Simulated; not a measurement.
# NaIn: what symmetry allows forces and stress to be

```yaml
crystal:
  lattice:
    - [0.04586, 3.62967, 3.84963]
    - [3.98384, -0.08835, 3.98384]
    - [3.84963, 3.62967, 0.04586]
  atoms:
    - { symbol: Na, position: [0.99489, 0.02360, 0.99489] }
    - { symbol: Na, position: [0.25888, 0.24670, 0.25888] }
    - { symbol: In, position: [0.48801, 0.49014, 0.48801] }
    - { symbol: In, position: [0.75822, 0.73955, 0.75822] }
```

These are results of an electronic-structure code, DFT PBEsol, scalar-relativistic, plane waves, PAW, not measurements.

Settings: cutoff 420 eV, Γ-centred mesh 8×8×8 on the computed 4-atom cell, Gaussian smearing of 0.10 eV; no spin polarisation.

This distorted cell has space group Cm, with 2 operations.

Question: Without a calculation: in which directions can each atom feel a force?

Answer: A force must be left unchanged by every operation that keeps its atom in place, so it lies in the space that those operations leave fixed. Atoms that the group maps onto each other feel forces of one size.
```csv
atom,site symmetry,operations at the site,equivalent to atom,allowed force (Cartesian)
Na1,m,2,1,"in the plane normal to (0.71, 0.00, -0.71)"
Na2,m,2,2,"in the plane normal to (0.71, 0.00, -0.71)"
In3,m,2,3,"in the plane normal to (0.71, 0.00, -0.71)"
In4,m,2,4,"in the plane normal to (0.71, 0.00, -0.71)"
```

That leaves 8 independent force components of 12, tied by 2 conditions that the forces sum to zero, so 6 remain. A relaxation in this cell that keeps the symmetry moves the atoms in these directions alone.

Question: And the stress tensor?

Answer: It must be invariant under the point group, which leaves 4 independent components: xx = zz, yz = xy.

Question: Do the computed values obey this?

Answer: Yes. Forces (eV/Å):
```
Na1 -0.083  0.096 -0.083
Na2 -0.080 -0.176 -0.080
In3  0.202  0.207  0.202
In4 -0.038 -0.127 -0.038
```

Stress (GPa, compression positive, xx yy zz yz xz xy): -2.35 -2.00 -2.35 0.60 -0.30 0.60. The program imposes the same operations on density, forces and stress, so this confirms the analysis and is no independent test of the calculation.

Timing: the PBEsol single point behind this (4 atoms in its input) took 18 s on one thread (processor not recorded). The command was `dft run input.yaml --threads 1 --pin off --max-ram 1331MiB --backend cpu --events-out ev --progress --plain --runs-dir out`. The program was a development build.
